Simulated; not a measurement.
# SrZrO3: further runs on a relaxed guess, part 2 of 2

The task, for SrZrO3: see whether it has a gap, which orbitals make up the states near it and how charge is shared, locate the band edges and the effective masses and see how the gap depends on the level of theory.

DFT PBE, scalar-relativistic, plane waves, PAW. Earlier steps stand in the parts before.

## Step 4: Eigenvalues a small step from each edge

input.yaml reads:

```yaml
crystal:
  lattice:
    - [-2.9047008356, 2.9047008356, 4.1982288005]
    - [2.9047008356, -2.9047008356, 4.1982288005]
    - [2.9047008356, 2.9047008356, -4.1982288005]
  atoms:
    - { symbol: Sr, position: [0.75, 0.25, 0.5] }
    - { symbol: Sr, position: [0.25, 0.75, 0.5] }
    - { symbol: Zr, position: [0.0, 0.0, 0.0] }
    - { symbol: Zr, position: [0.5, 0.5, 0.0] }
    - { symbol: O, position: [0.1923127384, 0.6923127384, 0.8846254768] }
    - { symbol: O, position: [0.6923127384, 0.8076872616, 0.5] }
    - { symbol: O, position: [0.3076872616, 0.1923127384, 0.5] }
    - { symbol: O, position: [0.8076872616, 0.3076872616, 0.1153745233] }
    - { symbol: O, position: [0.25, 0.25, 0.0] }
    - { symbol: O, position: [0.75, 0.75, 0.0] }
basis:
  ecutwfc: 420
kpoints:
  mp_grid: { grid: [6, 6, 6] }
hamiltonian:
  xc: pbe
scf:
  occupations: { method: gaussian, width: 0.02 }
output:
  forces: false
  stress: false
  eigenvalues: true
  eigenstates:
    kpoints:
      - [0.0, 0.0, 0.489583]
      - [-0.00924595, 0.00924595, 0.49882895]
      - [0.00924595, -0.00924595, 0.48033705]
      - [0.00924595, -0.00924595, 0.49882895]
      - [-0.00924595, 0.00924595, 0.48033705]
      - [0.013363377, 0.013363377, 0.476219623]
      - [-0.013363377, -0.013363377, 0.502946377]
      - [0.0, 0.0, 0.502658748]
      - [0.0, 0.0, 0.476507252]
      - [0.002911461, 0.015987209, 0.486671539]
      - [-0.002911461, -0.015987209, 0.492494461]
      - [0.015987209, 0.002911461, 0.486671539]
      - [-0.015987209, -0.002911461, 0.492494461]
      - [0.007715349, 0.007715349, 0.492543954]
      - [-0.007715349, -0.007715349, 0.486622046]
      - [0.0, 0.0, 0.0]
      - [-0.00924595, 0.00924595, 0.00924595]
      - [0.00924595, -0.00924595, -0.00924595]
      - [0.00924595, -0.00924595, 0.00924595]
      - [-0.00924595, 0.00924595, -0.00924595]
      - [0.013363377, 0.013363377, -0.013363377]
      - [-0.013363377, -0.013363377, 0.013363377]
      - [0.0, 0.0, 0.013075748]
      - [0.0, 0.0, -0.013075748]
      - [0.002911461, 0.015987209, -0.002911461]
      - [-0.002911461, -0.015987209, 0.002911461]
      - [0.015987209, 0.002911461, -0.002911461]
      - [-0.015987209, -0.002911461, 0.002911461]
      - [0.007715349, 0.007715349, 0.002960954]
      - [-0.007715349, -0.007715349, -0.002960954]
    e_range: [-5.162376, 5.162376]
checkpoint:
  read: start.run
  write: ck
  compress: false
  write_wavefunctions: false
  write_every: 100000
```

Started as:

```bash
dft run input.yaml --threads 1 --pin off --max-ram 2560MiB --backend cpu --events-out ev --progress --plain --runs-dir out
```

Standard output:

```text
Warning: checkpoint.read: basis.xc_grid differs: saved 2, current 1 (points along each axis for each point of the dense box; where the key is left out runs that use forces, runs that use the stress, dielectric runs by a finite field, finite-displacement phonons, runs of phonons.displacement_patterns under a GGA or a meta-GGA, phonons by method: dfpt, dielectric runs by the response, runs on support functions, runs on PAW files under a meta-GGA or a hybrid on one, runs at kind: all_electron or under a hybrid on a GGA, runs under a text's formulas of a gradient, and runs on PAW files that evaluate rPW86 or Becke's exchange or LYP's correlation can take a finer level, which can go by the root key accuracy; a number is taken as typed: the saved number, typed, holds this deck to the state's level, where the deck is accepted there); the SCF iterates at this deck's level from the saved density; a trajectory continued from that state goes on on another energy surface; basis.xc_grid: 2, typed and accepted, keeps it on the saved one
Warning: RAYON_NUM_THREADS=1 ignored (pool sized by the plan → 1); use --threads N
Engine: dft, aarch64-unknown-linux-gnu
Pseudopotentials: kind: paw
Pseudopotential: Sr, paw, valence charge 10, recommended cutoff 420 eV (normal), Sr.paw
Pseudopotential: Zr, paw, valence charge 12, recommended cutoff 420 eV (normal), Zr.paw
Pseudopotential: O, paw, valence charge 6, recommended cutoff 420 eV (normal), O.paw
Functional definition: PBE
  parameter kappa = 0.804
  parameter beta = 0.06672455060314922
  exchange = pbe_x(kappa = kappa, mu = beta*pi^2/3)
  correlation = pbe_c(beta = beta)
Crystal: 10 atoms, lattice volume = 141.687 Å³
Basis set: ecut = 420 eV, 2751 PW (Γ)
Bands: 50, of which v1, the nominal top of the filled ones, is band 40 counted from 1 (39 counted from 0)
Symmetry: 16 space group operations
Space group: I4/mcm (ITA 140), of the structure as read, at distance tolerance 5.2e-5 Å
k-points: 30 of 216
Non-local potential: Sr, projectors of the file, l = 0: 3, l = 1: 2, l = 2: 2
Non-local potential: Zr, projectors of the file, l = 0: 3, l = 1: 2, l = 2: 2, l = 3: 2
Non-local potential: O, projectors of the file, l = 0: 2, l = 1: 2, l = 2: 1
PAW form: soft (Blöchl's): semilocal exchange-correlation on the pseudo side does not see the compensation charge
PAW one-centre angular grid: Sr, 110 points (default); XC on 64 Gauss nodes
PAW one-centre angular grid: Zr, 590 points (default); XC on 64 Gauss nodes
PAW one-centre angular grid: O, 110 points (default); XC on 64 Gauss nodes
Initial density: read from a saved state, or passed on in memory by an earlier SCF of this step, an earlier step, the calling program or the single point that the run made first
Initial wavefunctions: pseudopotential atomic-orbital guess
Functional: x = pbe(κ = 0.804, μ = 0.2195149727645171), c = pbe(β = 0.06672455060314922)
iter 1 solved again at ethr=6.26e-7 eV; its pass at ethr=3.10e-3 eV (dr2=5.01e-4 eV) is discarded
SCF iter   1: F=—  HF=-18878.702992 eV  |F-HF|=—  |Δ(HF+E_count)|=         —  Δρ=3.22e-6  dr2=2.01e-8  ethr=6.26e-7  ⟨swp⟩=4.2  Hψ=12125  notcnv=0
eigensolver tolerance schedule: the retry pair's looser diagonalisation over-reported the residual by 24871.50 of it (diagonalisation noise at an unbounded share of the residual, at the tolerance the schedule requests for it); recorded, not acted on — ethr = c·dr2/N_el stays at c = 1.0e-1
preconditioner: auto → Resta (q_TF=auto, 2.480 Å⁻¹)  ε∞=3.7  [insulator: Δε(μ)=3.662 eV  Ē_g=16.123 eV  σ=0.020 eV  W_gap=1.00  n_scr=26 (ndim 8)  ℏωp=26.5 eV  f_vac=0.003  D(μ)=0.00/eV (n_scr^D=0)  ε∞_Penn≈3.7]
SCF iter   2: F=—  HF=-18878.702991 eV  |F-HF|=—  |Δ(HF+E_count)|=   3.38e-7  Δρ=2.28e-6  dr2=1.20e-8  ethr=2.52e-11  ⟨swp⟩=10.2  Hψ=7174  notcnv=0
SCF iter   3: F=-18878.702991 eV  HF=-18878.702991 eV  |F-HF|=2.47e-9  |Δ(HF+E_count)|=   3.03e-9  Δρ=1.11e-6  dr2=3.65e-9  ethr=1.50e-11  ⟨swp⟩=1.0  Hψ=3614  notcnv=0
SCF 1 converged in 3 iterations: F = -18878.702991 eV  dr2 = 3.65e-9
NSCF: frozen V_eff on 30 k-points
SCF converged after 3 iterations
Free energy (F): -18878.702991 eV
Harris-Foulkes:  -18878.702991 eV  (|F-HF|=2.47e-9)
Internal energy: -18878.702991 eV  (E = F + TS)
E sigma→0 (E₀):  -18878.702991 eV
Fermi energy:    10.615549 eV
--- Per-component energies (eV) ---
  E_band       = -340.374908
  E_kinetic    = 2215.603824
  E_local      = -4485.707715  (includes V_loc(G=0)·N_el)
  E_nonlocal   = 841.567966
  E_hartree    = 1410.457533
  E_xc         = -1120.654818
  E_vxc        = -1281.122017  (∫ρ·V_xc dr)
  E_paw        = -12242.268966  (= ΣΔE_a)
  E_vpaw       = -451.645578  (= ΣTr[D̂ρ^β])
  E_aug_tail   = 0.014863  (compensation charges beyond the density's cutoff)
  E_ewald      = -5497.715678
  E_smearing   = -0.000000  (= −TS)
  E_closure    = 0.000000  (closes the sum)
  Σ components = -18878.702991   (vs F -18878.702991, Δ=0.00e0)
--- Band table (eV; the first three rows and the last of 30) ---
  k-point 0: bands = ["-38.1289", "-38.1183", "-23.8435", "-23.8148", "-16.5212", "-16.4827", "-16.4827", "-16.2952", "-16.2509", "-16.2509", "-7.5322", "-7.5094", "-7.1804", "-6.4333", "-6.4333", "-6.2912", "-6.0415", "-6.0415", "-5.7950", "-5.5743", "-5.5743", "-5.4213", "5.2134", "5.3245", "5.6923", "5.7572", "5.7936", "5.7936", "7.2646", "7.3047", "7.3047", "7.8739", "8.1035", "8.1035", "8.2997", "8.6022", "8.6876", "8.6876", "8.7061", "8.7061", "12.4467", "12.4467", "12.7544", "13.7477", "14.0975", "15.0217", "15.4427", "15.5888", "15.5888", "15.6362"]
  k-point 1: bands = ["-38.1280", "-38.1193", "-23.8413", "-23.8171", "-16.5238", "-16.4859", "-16.4237", "-16.3144", "-16.2933", "-16.2489", "-7.6066", "-7.3881", "-7.0989", "-6.6256", "-6.4953", "-6.4677", "-5.9908", "-5.8122", "-5.7910", "-5.6429", "-5.5603", "-5.2720", "5.2097", "5.4271", "5.6122", "5.9362", "5.9460", "6.1084", "6.8638", "7.2126", "7.2815", "7.6397", "7.6644", "7.9504", "8.0838", "8.5113", "8.5280", "8.5366", "8.5715", "8.7568", "12.4986", "12.9093", "13.2121", "14.2758", "14.4521", "14.9978", "15.1587", "15.6311", "15.7549", "15.7812"]
  k-point 2: bands = ["-38.1261", "-38.1212", "-23.8368", "-23.8216", "-16.5292", "-16.4924", "-16.4364", "-16.3009", "-16.2895", "-16.2448", "-7.7612", "-7.2232", "-7.0484", "-6.9509", "-6.6952", "-6.3973", "-5.8868", "-5.7830", "-5.7093", "-5.5616", "-5.4657", "-5.0559", "5.1944", "5.2616", "5.3713", "5.8071", "6.3173", "6.5243", "7.0399", "7.1147", "7.1692", "7.3096", "7.3855", "7.4575", "7.6615", "8.0254", "8.2929", "8.4549", "8.4954", "8.7827", "12.6145", "13.8088", "13.9920", "14.4621", "14.7843", "15.2138", "15.6417", "15.7997", "16.0486", "16.3784"]
  k-point 29: bands = ["-38.1259", "-38.1213", "-23.8347", "-23.8240", "-16.5324", "-16.4919", "-16.4919", "-16.2807", "-16.2443", "-16.2443", "-7.9398", "-7.3330", "-7.0949", "-6.7127", "-6.7127", "-6.3106", "-5.8652", "-5.8652", "-5.7481", "-5.3822", "-5.3822", "-5.1142", "5.1354", "5.2082", "5.3349", "5.5790", "6.6000", "6.6000", "6.9351", "7.1099", "7.1099", "7.1789", "7.1789", "7.6284", "7.7887", "7.7887", "8.0755", "8.6536", "8.6536", "8.6538", "13.0050", "14.0733", "14.0733", "14.6450", "14.9969", "14.9969", "15.1591", "15.2157", "15.8490", "16.4991"]
```

It took 22 s on 1 thread of Arm Neoverse V1, shared host; peak memory 0.44 GiB.

The search puts the valence top at k = (0.000, 0.000, 0.490) and the conduction bottom at (0.000, 0.000, 0.000), 3.66 eV apart.

Effective masses from the curvature, by central differences over 0.02 1/Å, in electron masses along Cartesian directions (n/a: flat, of the wrong sign, or not an extremum):

```tsv
carrier	band	x	y	z	[110]	[101]	[011]	[111]
hole	40	3.45	3.45	1.51	n/a	2.10	2.10	4.44
electron	41	0.92	0.92	0.50	4.56	0.64	0.64	1.22
electron	42	0.82	0.82	0.50	0.48	0.62	0.62	0.48
```

## Step 5: The same geometry with r2SCAN

input.yaml reads:

```yaml
crystal:
  lattice:
    - [-2.9047008356, 2.9047008356, 4.1982288005]
    - [2.9047008356, -2.9047008356, 4.1982288005]
    - [2.9047008356, 2.9047008356, -4.1982288005]
  atoms:
    - { symbol: Sr, position: [0.75, 0.25, 0.5] }
    - { symbol: Sr, position: [0.25, 0.75, 0.5] }
    - { symbol: Zr, position: [0.0, 0.0, 0.0] }
    - { symbol: Zr, position: [0.5, 0.5, 0.0] }
    - { symbol: O, position: [0.1923127384, 0.6923127384, 0.8846254767] }
    - { symbol: O, position: [0.6923127384, 0.8076872616, 0.5] }
    - { symbol: O, position: [0.3076872616, 0.1923127384, 0.5] }
    - { symbol: O, position: [0.8076872616, 0.3076872616, 0.1153745233] }
    - { symbol: O, position: [0.25, 0.25, 0.0] }
    - { symbol: O, position: [0.75, 0.75, 0.0] }
basis:
  ecutwfc: 500
kpoints:
  mp_grid: { grid: [6, 6, 6] }
  band_path:
    path:
      - [[0.0, 0.0, 0.0], [0.0, 0.0, 0.5], [0.25, 0.25, 0.25], [0.0, 0.5, 0.0], [0.0, 0.0, 0.0], [0.5, 0.5, -0.5], [0.36967698, 0.63032302, -0.36967698]]
      - [[-0.36967698, 0.36967698, 0.36967698], [0.0, 0.0, 0.0]]
      - [[0.0, 0.0, 0.5], [-0.23935396, 0.23935396, 0.5]]
      - [[0.5, 0.5, -0.23935396], [0.5, 0.5, -0.5]]
    npoints: 14
hamiltonian:
  xc: r2scan
scf:
  occupations: { method: gaussian, width: 0.02 }
  n_extra_bands: 25
output:
  forces: true
  stress: true
  eigenvalues: true
  populations: true
  dos: { projected: true, de: 0.02, nscf_kmesh: { grid: [9, 9, 9] } }
  bader: true
  write_density: true
  write_potential: true
  elf: true
  volumetric_format: npy
```

Started as:

```bash
dft run input.yaml --threads 1 --pin off --max-ram 2560MiB --backend cpu --events-out ev --progress --plain --runs-dir out
```

Standard output:

```text
Warning: RAYON_NUM_THREADS=1 ignored (pool sized by the plan → 1); use --threads N
scf.n_extra_bands = 25 over 40 filled bands (N_el = 80.0): the run solves 65 bands
Engine: dft, aarch64-unknown-linux-gnu
Pseudopotentials: kind: paw
Pseudopotential: Sr, paw, valence charge 10, recommended cutoff 500 eV (meta_gga), Sr.paw
Pseudopotential: Zr, paw, valence charge 12, recommended cutoff 500 eV (meta_gga), Zr.paw
Pseudopotential: O, paw, valence charge 6, recommended cutoff 500 eV (meta_gga), O.paw
Functional definition: r2SCAN
  parameter k0 = 0.174
  parameter k1 = 0.065
  parameter a1 = 4.9479
  exchange = r2scan_x(k0 = k0, k1 = k1, a1 = a1)
  correlation = r2scan_c
Crystal: 10 atoms, lattice volume = 141.687 Å³
Basis set: ecut = 500 eV, 3607 PW (Γ), exchange–correlation on 180×180×180 points (64 copies of the dense FFT grid, shifted against one another)
Bands: 65, of which v1, the nominal top of the filled ones, is band 40 counted from 1 (39 counted from 0)
Symmetry: 16 space group operations
Space group: I4/mcm (ITA 140), of the structure as read, at distance tolerance 5.2e-5 Å
k-points: 30 of 216
Non-local potential: Sr, projectors of the file, l = 0: 3, l = 1: 2, l = 2: 2
Non-local potential: Zr, projectors of the file, l = 0: 3, l = 1: 2, l = 2: 2, l = 3: 2
Non-local potential: O, projectors of the file, l = 0: 2, l = 1: 2, l = 2: 1
PAW form: soft (Blöchl's): semilocal exchange-correlation on the pseudo side does not see the compensation charge
PAW frozen core: Sr, regenerated for the run's functional (the file was generated under x = pbe(κ = 0.804, μ = 0.2195149727645171), c = pbe(β = 0.06672455060314922))
PAW frozen core: Zr, regenerated for the run's functional (the file was generated under x = pbe(κ = 0.804, μ = 0.2195149727645171), c = pbe(β = 0.06672455060314922))
PAW frozen core: O, regenerated for the run's functional (the file was generated under x = pbe(κ = 0.804, μ = 0.2195149727645171), c = pbe(β = 0.06672455060314922))
PAW one-centre angular grid: Sr, 302 points (default); XC on 160 Gauss nodes
PAW one-centre angular grid: Zr, 590 points (default); XC on 160 Gauss nodes
PAW one-centre angular grid: O, 302 points (default); XC on 160 Gauss nodes
Initial density: superposition of atomic densities (neutral atoms: chi_scale 0, normalization atom), corrected by the library's trained network
Initial wavefunctions: pseudopotential atomic-orbital guess
Functional: x = r2scan, c = r2scan; τ floored in thin density (d = 2e-4 eV/Å³)
SCF iter   1: F=—  HF=-18931.802239 eV  |F-HF|=—  |Δ(HF+E_count)|=         —  Δρ=1.14e-2  dr2=2.37e-1  dr2_τ=4.52e-1  ethr=1.77e-3  ⟨swp⟩=7.6  Hψ=10189  notcnv=0  defer=102
preconditioner: auto → Resta (q_TF=auto, 2.480 Å⁻¹)  ε∞=2.8  [insulator: Δε(μ)=4.453 eV  Ē_g=19.552 eV  σ=0.020 eV  W_gap=1.00  n_scr=26 (ndim 8)  ℏωp=26.5 eV  f_vac=0.002  D(μ)=0.00/eV (n_scr^D=0)  ε∞_Penn≈2.8]
SCF iter   2: F=—  HF=-18932.012961 eV  |F-HF|=—  |Δ(HF+E_count)|=   2.11e-1  Δρ=5.88e-3  dr2=1.68e-2  dr2_τ=1.11e-2  ethr=2.96e-4  ⟨swp⟩=2.4  Hψ=3350  notcnv=0  defer=558
SCF iter   3: F=—  HF=-18932.012016 eV  |F-HF|=—  |Δ(HF+E_count)|=   9.45e-4  Δρ=2.41e-3  dr2=4.55e-3  dr2_τ=5.47e-4  ethr=2.09e-5  ⟨swp⟩=2.0  Hψ=2780  notcnv=0  defer=558
SCF iter   4: F=—  HF=-18932.011630 eV  |F-HF|=—  |Δ(HF+E_count)|=   3.86e-4  Δρ=3.68e-4  dr2=1.14e-4  dr2_τ=1.87e-5  ethr=5.68e-6  ⟨swp⟩=3.0  Hψ=2774  notcnv=0  defer=558
SCF iter   5: F=—  HF=-18932.011658 eV  |F-HF|=—  |Δ(HF+E_count)|=   2.79e-5  Δρ=8.02e-5  dr2=9.90e-6  dr2_τ=1.19e-6  ethr=1.43e-7  ⟨swp⟩=3.0  Hψ=2861  notcnv=0  defer=558
SCF iter   6: F=—  HF=-18932.011824 eV  |F-HF|=—  |Δ(HF+E_count)|=   1.66e-4  Δρ=1.28e-5  dr2=9.73e-8  dr2_τ=6.12e-8  ethr=1.25e-10  ⟨swp⟩=16.6  Hψ=17722  notcnv=0
SCF iter   7: F=-18932.011824 eV  HF=-18932.011824 eV  |F-HF|=4.30e-9  |Δ(HF+E_count)|=   1.36e-7  Δρ=2.01e-6  dr2=3.77e-9  dr2_τ=7.37e-10  ethr=1.22e-10  ⟨swp⟩=7.1  Hψ=10647  notcnv=0
SCF 1 converged in 7 iterations: F = -18932.011824 eV  dr2 = 3.77e-9
NSCF: frozen V_eff on 130 k-points
NSCF: frozen V_eff on 75 k-points
```

Wall time 3.7 min (1 thread of Arm Neoverse V1, shared host).

It was stopped at the time limit.

## Step 6: Outcome

The summary covers parts 1 to 2.

```
                                     quantity                                                                                   value
                                          gap                                                           3.66 eV, indirect on the path
                                Bader charges                                                  Sr +1.59, Zr +2.55, O -1.39 to -1.38 e
                            gap over the zone                                                                       3.66 eV, indirect
valence top, conduction bottom (fractional k)                                            (0.000, 0.000, 0.490), (0.000, 0.000, 0.000)
                                  hole masses  1.51 to 4.44 m0 along the directions sampled, bands without a fitted extremum left out
                              electron masses                                            0.48 to 4.56 m0 along the directions sampled
```

**Reading.** It has a gap of 3.66 eV, with the valence top between Γ and X and the conduction bottom at Γ on the path. Of the projected weight, the top eV of the valence band is O 2p (96 %), and the lowest eV of the conduction band Zr 4d (91 %). By Bader's charges (2.5 e at most) the bonding is polar. Electron masses come out at 0.48 to 4.56 and hole masses at 1.51 to 4.44 m0. These cover the sampled directions only, and leave out those where a band is flat or has no extremum.
